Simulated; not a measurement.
# CaTl under changes of volume

One of the cells (28.467 Å³/atom); the others are scaled copies at fixed shape and fractional positions:

```
CELL_PARAMETERS angstrom
3.84700 0.00000 0.00000
0.00000 3.84700 0.00000
0.00000 0.00000 3.84700
ATOMIC_POSITIONS crystal
Tl 0.50000 0.50000 0.50000
Ca 0.00000 0.00000 0.00000
```

```yaml
Program: an electronic-structure code
Functional: PBE
Potentials_or_basis: built-in PAW
Cutoff: "420 eV (not typed: the program's choice for these potentials)"
k_mesh: 7 × 7 × 7
Occupations: fermi-dirac, width 0.05 eV
Spin: no spin polarisation
```

```tsv
volume (Å³/atom)	energy over the lowest point (meV/atom)	pressure (GPa)
26.759	?	?
27.328	16.92	2.9
27.897	8.40	2.0
28.467	2.95	1.2
29.036	0.25	0.4
29.605	0.00	-0.2
30.175	1.90	-0.7
```

What does the run at 26.759 Å³/atom give?

Energy over the lowest point 28.87 meV/atom; pressure 3.9 GPa.

Worked out: A Birch-Murnaghan fit of order 3 (a polynomial in V^(-2/3)) to the other rows has its minimum at 29.38 Å³/atom with B0 = V·E''(V) = 33 GPa and B' = 5.1. It gives 28.92 meV/atom at 26.759 Å³/atom, against the run's 28.87, and -dE/dV = 3.9 GPa, against 3.9.

Energies are extrapolated to zero smearing.

Time and hardware: 7 timed runs behind this (PBE single point; inputs of 2 atoms) took 0.72 to 1.5 s of wall time each (median 1.1 s), on 2 threads of Intel Xeon at 2.7 GHz. Launch command: `dft run input.yaml --threads 2 --pin off --max-ram 5120MiB --backend cpu --events-out ev --progress --plain --runs-dir out`. The hosts were shared with other jobs. The program was a development build.
